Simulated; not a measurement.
How far is PAW off for LaTl3?

```yaml
crystal:
  lattice:
    - [4.79900, 0.00000, 0.00000]
    - [0.00000, 4.79900, 0.00000]
    - [0.00000, 0.00000, 4.79900]
  atoms:
    - { symbol: La, position: [0.00000, 0.00000, 0.00000] }
    - { symbol: Tl, position: [0.00000, 0.50000, 0.50000] }
    - { symbol: Tl, position: [0.50000, 0.00000, 0.50000] }
    - { symbol: Tl, position: [0.50000, 0.50000, 0.00000] }
```

Atoms are numbered in the order listed.

Conventional cell: a = 4.799 Å, b = 4.799 Å, c = 4.799 Å, α = 90.00°, β = 90.00°, γ = 90.00°. La (atom 1) is surrounded by 12 Tl at 3.39 Å. Tl (atom 2) is surrounded by 4 La at 3.39 Å and 8 Tl at 3.39 Å.

The cell is COD entry 1538104, as deposited and not checked against the literature; nothing was relaxed.

No spin–orbit coupling, which matters for the heavy atoms here.

Levels of theory: DFT, PBE, PAW with the program's default frozen-core files, scalar-relativistic; DFT, PBE, all-electron PAW with datasets made for the crystal, scalar-relativistic; DFT, PBE, all-electron LAPW, scalar-relativistic.

For PAW: a Γ-centred 8×8×8 k mesh, Fermi–Dirac smearing of 0.05 eV, cutoff 420 eV, no spin polarisation. The crystal-made all-electron datasets (AE datasets) take a cutoff of 260 eV at this cell. LAPW targets a basis error of 1 meV/atom. The runs share mesh, smearing and spin set-up. Plane-wave (PAW) pressures include the program's estimate of the Pulay term.

Stress and pressure are positive in compression.

Spin–orbit coupling is left out, which moves gradients at and beside heavy atoms by some per cent and at worst by a factor of two.

In a metal, gradients converge slowly with the k mesh: the values move by tens of per cent from one mesh to another, at times in sign, so only the comparison on one mesh counts.

Levels count from the Fermi level.

| quantity | PAW | AE datasets | LAPW |
| --- | --- | --- | --- |
| pressure (GPa) | 3.33 | 3.35 | 3.35 |
| highest filled level at X (eV) | -0.769 | -0.770 | -0.770 |
| lowest empty level at X (eV) | 1.290 | 1.302 | 1.302 |
| highest filled level at R (eV) | -1.243 | -1.243 | -1.243 |
| lowest empty level at R (eV) | 1.822 | 1.844 | 1.844 |
| highest filled level at Γ (eV) | -0.923 | -0.923 | -0.923 |
| lowest empty level at Γ (eV) | ? | 1.449 | 1.448 |
| largest principal field gradient Vzz at Tl2 (10²¹ V/m²) | 25.85 | 25.77 | – |

What belongs in the row "lowest empty level at Γ (eV)", column "PAW"?

1.432.

Timing: 3 timed runs behind this (inputs of 4 atoms) took 29 s to 2.7 min of wall time each, on one thread of Arm Neoverse V1. Launch command: `dft run input.yaml --threads 1 --pin off --max-ram 4096MiB --backend cpu --events-out ev --progress --plain --runs-dir out`. The hosts were shared, and the program was a development build.
